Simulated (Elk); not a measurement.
## MgS (Niningerite) in Elk: the effect of functional

MgS (Niningerite):

```
S Mg
1.0
     0.00000    2.60165    2.60165
     2.60165    0.00000    2.60165
     2.60165    2.60165    0.00000
S Mg
1 1
Cartesian
  2.6016 2.6016 2.6016
  0.0000 0.0000 0.0000
```

Alike in all runs:

```yaml
Program: Elk 11.2.3 (patched build)
Task: band structure
Potentials_or_basis: APW+lo
rgkmax: 8
k_mesh: 9 × 9 × 9
Occupations: fermi-dirac, width 0.05 eV
Spin: no spin polarisation
```

| functional | gap on the mesh (eV) |
| --- | --- |
| PBE | 2.92 |
| LDA | ? |
| PBEsol | 2.84 |
| TB-mBJ | 4.13 |

What does the run with functional LDA give?

gap on the mesh 2.69 eV.

Caveats: the mesh misses the band edges, which the band path finds closer together; this is a model potential without an energy functional, so only levels have meaning (some runs).

Time and hardware: 4 timed runs behind this (inputs of 2 atoms) took 8.1 to 33 s of wall time each, on 2 threads of Intel Xeon Platinum 8581C (Emerald Rapids). The hosts were shared with other jobs, which can slow a run.
